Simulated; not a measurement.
Level of theory: DFT PBEsol, scalar-relativistic, plane waves, PAW.

Cutoff 420 eV; k points 12×12×8 on the computed 4-atom cell (Γ-centred); Gaussian smearing, width 0.05 eV; no spin polarisation.

```
CELL_PARAMETERS angstrom
4.22448 0.00000 0.00000
-2.11224 3.65851 0.00000
0.00000 0.00000 4.95902
ATOMIC_POSITIONS crystal
Sr 0.00000 0.00000 0.00018
Al 0.66667 0.33333 0.46043
Si 0.33333 0.66667 0.55473
H 0.66667 0.33333 0.10765
```

(1) Is this geometry at equilibrium? Which atom feels the largest force?

(2) Give all forces and the stress.

Answers

(1) It isn't. Atom 4 (H) feels (0.00, 0.00, -0.09) eV/Å, 0.094 eV/Å in size.

(2)
```tsv
atom	Fx	Fy	Fz
Sr1	0.000	0.000	0.018
Al2	0.000	0.000	0.066
Si3	0.000	0.000	0.011
H4	0.000	0.000	-0.094
```
Stress (GPa, compression positive):
```
-1.51  0.00  0.00
 0.00 -1.51  0.00
 0.00  0.00 -1.80
```

Run time: the PBEsol single point behind this (4 atoms in its input) took 7.5 s (wall time) on one thread (processor not recorded). The program was a development build.
